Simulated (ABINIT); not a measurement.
# CSO (R3m) in ABINIT: notebook

Aim: see how the results for CSO move with the level of theory and the settings. Levels: LDA, PBEsol. Tasks: single point.

Everything below comes from runs of ABINIT 10.8.3 (patched build). Logs are shortened: lines on timing, memory, paths and dates and some standing lists are left out, and cuts for length are marked. The log counts tension as positive stress, the text compression.

### 1 Starting point

The structure is trigonal, space group R3m (No. 160). Conventional cell: a = 6.588 Å, b = 6.588 Å, c = 6.071 Å, α = 90.00°, β = 90.00°, γ = 120.00°. S (site symmetry 3m) is surrounded by 1 C at 1.56 Å. Around O (site symmetry 3m) lie 1 C at 1.18 Å. Around C (site symmetry 3m) lie 1 O at 1.18 Å.

The cell comes from a database or a generator and needn't be the stable form of this composition.

### 2 Single point, LDA

run.abi reads:

```
pp_dirpath "./"
pseudos "S.upf, O.upf, C.upf"

acell 8.1415803553 8.1415803553 8.1415803554
rprim
     0.7645612822     0.4414196621     0.4696751299
    -0.7645612822     0.4414196621     0.4696751299
     0.0000000000    -0.8828393242     0.4696751299
ntypat 3
znucl 16 8 6
natom 3
typat 1 2 3
xred
     0.5410040000     0.5410040000     0.5410040000
     0.9914930000     0.9914930000     0.9914930000
     0.7977030000     0.7977030000     0.7977030000

ecut 35.0

kptopt 1
ngkpt 5 5 5
nshiftk 1
shiftk 0.0 0.0 0.0

ixc 7

nband 12
occopt 3
tsmear 0.00183747

nstep 100
tolvrs 1.0e-10

iomode 3
prtwf 0
prteig 0
prtebands 0
enunit 1
prtden 1
prtvha 1
prtvclmb 1
prtpot 1
prtelf 1
```

Potentials or basis: PseudoDojo NC SR LDA v0.4.1 standard.

Launch:

```
> abinit run.abi > log 2>&1
```

run.abo:

```text
.Version 10.8.3 of ABINIT
 Symmetries : space group R3 m (#160); Bravais hR (rhombohedral)
================================================================================
 Values of the parameters that define the memory need of the present run
     intxc =       0    ionmov =       0      iscf =       7    lmnmax =       6
     lnmax =       6     mgfft =      45  mpssoang =       3    mqgrid =    3001
     natom =       3  nloc_mem =       1    nspden =       1   nspinor =       1
    nsppol =       1      nsym =       6    n1xccc =    2501    ntypat =       3
    occopt =       3   xclevel =       1
       mpw =        5109          nfft =       91125          nkpt =          19
================================================================================
================================================================================

--------------------------------------------------------------------------------
------------- Echo of variables that govern the present computation ------------
--------------------------------------------------------------------------------
 -outvars: echo values of preprocessed input variables --------
            acell      8.1415803553E+00  8.1415803553E+00  8.1415803554E+00 Bohr
              amu      3.20660000E+01  1.59994000E+01  1.20110000E+01
             ecut      3.50000000E+01 Hartree
           enunit           1
              ixc           7
         kptrlatt        5    0    0      0    5    0      0    0    5
          kptrlen      4.07079018E+01
            natom           3
            nband          12
            ngfft          45      45      45
             nkpt          19
            nstep         100
             nsym           6
           ntypat           3
           occopt           3
        prtebands           0
           prteig           0
           prtelf           1
           prtpot           1
         prtvclmb           1
           prtvha           1
            prtwf           0
            rprim      7.6456128220E-01  4.4141966210E-01  4.6967512990E-01
                      -7.6456128220E-01  4.4141966210E-01  4.6967512990E-01
                       0.0000000000E+00 -8.8283932420E-01  4.6967512990E-01
          spgroup         160
           tolvrs      1.00000000E-10
           tsmear      1.83747000E-03 Hartree
            typat      1  2  3
           xangst     -7.6148800936E-17 -2.5274338369E-11  3.2841965557E+00
                       2.1826191592E-16 -4.6320474304E-11  6.0189164879E+00
                       5.7783386384E-16 -3.7267085873E-11  4.8425029114E+00
            xcart     -1.4390037859E-16 -4.7761577531E-11  6.2062320340E+00
                       4.1245524481E-16 -8.7533010456E-11  1.1374103737E+01
                       1.0919477489E-15 -7.0424585811E-11  9.1510042665E+00
             xred      5.4100400000E-01  5.4100400000E-01  5.4100400000E-01
                       9.9149300000E-01  9.9149300000E-01  9.9149300000E-01
                       7.9770300000E-01  7.9770300000E-01  7.9770300000E-01
            znucl       16.00000    8.00000    6.00000

[... 131 lines left out ...]
       0.541004000000      0.541004000000      0.541004000000
       0.991493000000      0.991493000000      0.991493000000
       0.797703000000      0.797703000000      0.797703000000
 rms dE/dt=  7.7603E-02; max dE/dt=  1.0032E-01; dE/dt below (all hartree)
    1      -0.011608109990     -0.011608109990     -0.011608109990
    2       0.100315464591      0.100315464591      0.100315464591
    3      -0.088704747151     -0.088704747151     -0.088704747151

 cartesian coordinates (angstrom) at end:
    1     -0.00000000000000    -0.00000000002527     3.28419655574003
    2      0.00000000000000    -0.00000000004632     6.01891648793788
    3      0.00000000000000    -0.00000000003727     4.84250291144518

 cartesian forces (hartree/bohr) at end:
    1     -0.00000000000000     0.00000000000001     0.00303590203347
    2      0.00000000000000    -0.00000000000011    -0.02623359733966
    3     -0.00000000000000     0.00000000000010     0.02319769530619
 frms,max,avg= 1.1716804E-02 2.6233597E-02   0.000E+00  0.000E+00 -2.273E-07 h/b

 cartesian forces (eV/Angstrom) at end:
    1     -0.00000000000000     0.00000000000068     0.15611235932229
    2      0.00000000000000    -0.00000000000588    -1.34898581346158
    3     -0.00000000000000     0.00000000000520     1.19287345413929
 frms,max,avg= 6.0250227E-01 1.3489858E+00   0.000E+00  0.000E+00 -1.169E-05 e/A
 length scales=  8.141580355300  8.141580355300  8.141580355400 bohr
              =  4.308338781837  4.308338781837  4.308338781890 angstroms
 Fermi (or HOMO) energy (eV) =  -0.40455   Average Vxc (eV)=  -7.30032
 Eigenvalues (   eV  ) for nkpt=  19  k points:
 kpt#   1, nband= 12, wtk=  0.00800, kpt=  0.0000  0.0000  0.0000 (reduced coord)
 -23.84509  -16.27094   -9.30670   -7.14423   -7.14423   -7.02602   -3.12188   -3.12188
   1.87289    1.87289    2.32831    5.51621
 prteigrs : prtvol=0 or 1, do not print more k-points.

--- !EnergyTerms
iteration_state     : {dtset: 1, }
comment             : Components of total free energy in Hartree
kinetic             :  1.87517024112321E+01
hartree             :  1.30098196502945E+01
xc                  : -9.22257014062664E+00
Ewald energy        : -1.59862173183375E+01
psp_core            :  6.00803309902380E-01
local_psp           : -3.93551931335340E+01
non_local_psp       : -1.34807084164128E+00
internal            : -3.35497260627105E+01
'-kT*entropy'       :  1.25327346604707E-15
total_energy        : -3.35497260627105E+01
total_energy_eV     : -9.12934554339271E+02
band_energy         : -5.70596351943647E+00
...

 Cartesian components of stress tensor (hartree/bohr^3)
  sigma(1 1)=  4.83250313E-05  sigma(3 2)=  1.52996676E-14
  sigma(2 2)=  4.83250312E-05  sigma(3 1)=  0.00000000E+00
  sigma(3 3)=  1.88277467E-04  sigma(2 1)=  0.00000000E+00

-Cartesian components of stress tensor (GPa)         [Pressure= -2.7943E+00 GPa]
- sigma(1 1)=  1.42177151E+00  sigma(3 2)=  4.50131763E-10
- sigma(2 2)=  1.42177150E+00  sigma(3 1)=  0.00000000E+00
- sigma(3 3)=  5.53931433E+00  sigma(2 1)=  0.00000000E+00

== END DATASET(S) ==============================================================
================================================================================

 -outvars: echo values of variables after computation  --------
            acell      8.1415803553E+00  8.1415803553E+00  8.1415803554E+00 Bohr
           etotal     -3.3549726063E+01
            fcart     -9.6495671153E-19  1.3223951247E-14  3.0359020335E-03
                       2.1310856754E-18 -1.1428063782E-13 -2.6233597340E-02
                      -1.1661289638E-18  1.0105668657E-13  2.3197695306E-02
            rprim      7.6456128220E-01  4.4141966210E-01  4.6967512990E-01
                      -7.6456128220E-01  4.4141966210E-01  4.6967512990E-01
                       0.0000000000E+00 -8.8283932420E-01  4.6967512990E-01
           strten      4.8325031263E-05  4.8325031188E-05  1.8827746706E-04
                       1.5299667644E-14  0.0000000000E+00  0.0000000000E+00
           xangst     -7.6148800936E-17 -2.5274338369E-11  3.2841965557E+00
                       2.1826191592E-16 -4.6320474304E-11  6.0189164879E+00
                       5.7783386384E-16 -3.7267085873E-11  4.8425029114E+00
             xred      5.4100400000E-01  5.4100400000E-01  5.4100400000E-01
                       9.9149300000E-01  9.9149300000E-01  9.9149300000E-01
                       7.9770300000E-01  7.9770300000E-01  7.9770300000E-01
 Calculation completed.
```

Run time: 42 s. Hardware: 1 thread of Arm Neoverse V2, shared host; peak memory 0.09 GiB.

Results:

| Quantity | Value |
| --- | --- |
| Free energy | -912.9346 eV |
| Largest force | 1.349 eV/Å |
| Band gap on the k mesh | 4.82 eV, indirect (least direct gap 4.96 eV) |
| Valence electrons inside the program's atomic spheres | S 4.04; O 6.50; C 5.07 |

Forces in eV/Å, atoms in the order of the input:
```
S    0.000  0.000  0.156
O    0.000  0.000 -1.349
C    0.000  0.000  1.193
```

Caveat: the cutoff is too short for stress, so the log's stress isn't used; an odd mesh through Γ misses points on the zone boundary, where band edges often lie; forces of over 1 eV/Å show positions far from the minimum, so gaps and moduli don't describe the material at rest.

### 3 Single point, PBEsol

Changes to run.abi since step 2:

```diff
@@ -17,3 +17,3 @@
 
-ecut 35.0
+ecut 37.0
 
@@ -24,3 +24,3 @@
 
-ixc 7
+ixc -116133
 
@@ -28,3 +28,3 @@
 occopt 3
-tsmear 0.00183747
+tsmear 0.05 eV
 
@@ -38,2 +38,3 @@
 enunit 1
+prtvol 2
 prtden 1
```

Potentials or basis: PseudoDojo NC SR PBEsol v0.4.1 standard.

Launch:

```
> abinit run.abi > log 2>&1
```

run.abo:

```text
.Version 10.8.3 of ABINIT
 Symmetries : space group R3 m (#160); Bravais hR (rhombohedral)
================================================================================
 Values of the parameters that define the memory need of the present run
     intxc =       0    ionmov =       0      iscf =       7    lmnmax =       6
     lnmax =       6     mgfft =      48  mpssoang =       3    mqgrid =    3001
     natom =       3  nloc_mem =       1    nspden =       1   nspinor =       1
    nsppol =       1      nsym =       6    n1xccc =    2501    ntypat =       3
    occopt =       3   xclevel =       2
       mpw =        5547          nfft =      110592          nkpt =          19
================================================================================
================================================================================

--------------------------------------------------------------------------------
------------- Echo of variables that govern the present computation ------------
--------------------------------------------------------------------------------
[... 347 lines left out ...]
================================================================================

 -outvars: echo values of variables after computation  --------
            acell      8.1415803553E+00  8.1415803553E+00  8.1415803554E+00 Bohr
           etotal     -3.3475799163E+01
            fcart      4.6649539499E-20 -1.0703581794E-14 -2.4570481224E-03
                       3.1738672205E-19 -7.8272737903E-14 -1.7967694033E-02
                      -3.6403626155E-19  8.8976319696E-14  2.0424742155E-02
            rprim      7.6456128220E-01  4.4141966210E-01  4.6967512990E-01
                      -7.6456128220E-01  4.4141966210E-01  4.6967512990E-01
                       0.0000000000E+00 -8.8283932420E-01  4.6967512990E-01
           strten      9.3453769727E-06  9.3453769006E-06  7.6149330318E-05
                       1.4528461580E-14  0.0000000000E+00  0.0000000000E+00
           xangst     -7.6148800936E-17 -2.5274338369E-11  3.2841965557E+00
                       2.1826191592E-16 -4.6320474304E-11  6.0189164879E+00
                       5.7783386384E-16 -3.7267085873E-11  4.8425029114E+00
             xred      5.4100400000E-01  5.4100400000E-01  5.4100400000E-01
                       9.9149300000E-01  9.9149300000E-01  9.9149300000E-01
                       7.9770300000E-01  7.9770300000E-01  7.9770300000E-01
 Calculation completed.
```

Run time: 42 s. Hardware: 1 thread of Arm Neoverse V2, shared host; peak memory 0.1 GiB.

What came out:

```yaml
Free_energy: -910.9229 eV
Pressure: -0.9 GPa
Largest_force: 1.050 eV/Å
Band_gap_on_the_k_mesh: 4.94 eV, indirect (least direct gap 5.06 eV)
Valence_electrons_inside_the_program's_atomic_spheres: S 4.03; O 6.51; C 5.09
```

Forces in eV/Å, atoms in the order of the input:
```
S    0.000  0.000 -0.126
O    0.000  0.000 -0.924
C    0.000  0.000  1.050
```

Caveat: an odd mesh through Γ misses points on the zone boundary, where band edges often lie; forces of over 1 eV/Å show positions far from the minimum, so gaps and moduli don't describe the material at rest.
